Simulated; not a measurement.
Nb2AsC:

```
Nb As C
1.0
     3.35724    0.00000    0.00000
    -1.67862    2.90746    0.00000
     0.00000    0.00000   11.93196
Nb As C
4 2 2
Direct
  0.33333 0.66667 0.09467
  0.66667 0.33333 0.59467
  0.66667 0.33333 0.90533
  0.33333 0.66667 0.40533
  0.33333 0.66667 0.75000
  0.66667 0.33333 0.25000
  0.00000 0.00000 0.00000
  0.00000 0.00000 0.50000
```

The cell comes from a database or a generator and needn't be the stable form of this composition.

Base run:

| Item | Value |
| --- | --- |
| Program | unnamed code |
| Functional | PBEsol |
| Potentials or basis | built-in PAW |
| Cutoff | 420 eV |
| Density cutoff | 1680 eV |
| k mesh | 9 × 9 × 3 |
| Occupations | fermi-dirac, width 0.05 eV |
| Spin | no spin polarisation |

Its results: band gap on the k mesh none (metal or under the smearing width); pressure -7.9 GPa; largest force 0.357 eV/Å.

The run is repeated on the same cell with these changes: functional from PBEsol to LDA. What comes out?

Band gap on the k mesh none (metal or under the smearing width); pressure -11.5 GPa; largest force 0.428 eV/Å.

LDA binds more tightly than PBEsol, so the same cell stands under less pressure.

Caveats: the PAW data sets come from PBE, with cores solved anew for the run's functional, which leaves a small shift of forces and pressure.

Not every run made on this cell is shown here.

Wall-clock times with 8 atoms in the input: PBEsol band structure, 12 s on 4 threads of Arm Neoverse V2; LDA band structure, 16 s on 4 threads of Intel Xeon at 2.5 GHz (Skylake/Cascade Lake). Each time covers all that its run computed. The hosts were shared, so the times are rough. The program was a development build.
